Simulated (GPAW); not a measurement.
Runs of GPAW 26.7.0 on W. The structure is cubic, space group Im-3m (No. 229). Conventional cell: a = 3.165 Å, b = 3.165 Å, c = 3.165 Å, α = 90.00°, β = 90.00°, γ = 90.00°. Around W (site symmetry m-3m) lie 8 W at 2.74 Å. 

```tsv
task	level	potentials or basis	spin	U	cell	k mesh	smearing	band path	band points	spin axis theta (degrees)	spin axis phi (degrees)	optimizer	gap on the mesh (eV)	pressure (GPa)	V0 of scaled cells (Å³/atom)	B0 (GPa)
band structure	r2SCAN	GPAW PAW data sets (gpaw-data 1.2.1), pw	SOC, no magnetisation	-	as given	9 × 9 × 9	fermi-dirac 0.05 eV	GHNGPH,PN	60	90	45	-	-	2.5	-	-
relaxation of cell and atoms	PBE+D3(BJ)	GPAW PAW data sets (gpaw-data 1.2.1), pw	off	-	relaxed to 2 GPa	12 × 12 × 12	fermi-dirac 0.05 eV	-	-	-	-	LBFGS	none	2.0	-	-
equation of state	PBE+U	GPAW PAW data sets (gpaw-data 1.2.1), pw	off	W d U = 2 eV	as given	12 × 12 × 12	fermi-dirac 0.05 eV	-	-	-	-	-	-	-	(a)	292
single point	PBE	GPAW PAW data sets (gpaw-data 1.2.1), pw	off	-	as given	12 × 12 × 12	gaussian 0.018 eV	-	-	-	-	-	none	5.8	-	-
equation of state	PBE+D4	GPAW PAW data sets (gpaw-data 1.2.1), pw	off	-	as given	12 × 12 × 12	fermi-dirac 0.05 eV	-	-	-	-	-	-	-	(b)	316
band structure	PW91	PAW data sets generated in the run's folder for this functional, pw	SOC, no magnetisation	-	as given	12 × 12 × 12	fermi-dirac 0.05 eV	GHNGPH,PN	80	90	45	-	-	5.4	-	-
single point	PBE	GPAW PAW data sets (gpaw-data 1.2.1), pw	off	-	as given	12 × 12 × 12	gaussian 0.02 eV	-	-	-	-	-	none	5.8	-	-
single point	PBE	GPAW PAW data sets (gpaw-data 1.2.1), pw	off	-	as given	12 × 12 × 12	gaussian 0.021 eV	-	-	-	-	-	none	5.8	-	-
```

Alike in all rows: cutoff (eV) 600.

Fill in the values left out.

(a) 16.30; (b) 15.79.

Caveats: spin-orbit coupling was added after a scalar SCF, so levels and gaps hold it while energy, forces, pressure and moments don't (some runs); this program's spin-orbit splittings come out too wide for heavy elements (some runs); the PAW data sets were made with another functional, which shifts forces and pressure a little (some runs); the real-space grid changes only in steps as the cell moves (some runs); pairwise dispersion overbinds metals, which lowers pressure and volume (some runs); the U is typed as a test and isn't derived for this compound (some runs).

A k mesh can miss the band edges, and rows without SOC leave out spin-orbit coupling on W.

A gap of «none» marks a metal or a gap under the smearing width.

Wall time of the runs: PBE single point (3 runs), 11 s each; PW91 band structure, 21 s; PBE+D3(BJ) cell relaxation, 25 s; r2SCAN band structure, 26 s; PBE+U equation of state, 70 s; PBE+D4 equation of state, 73 s. They ran on one thread of Arm Neoverse V1. This isn't a like-for-like benchmark. The hosts were shared with other jobs.
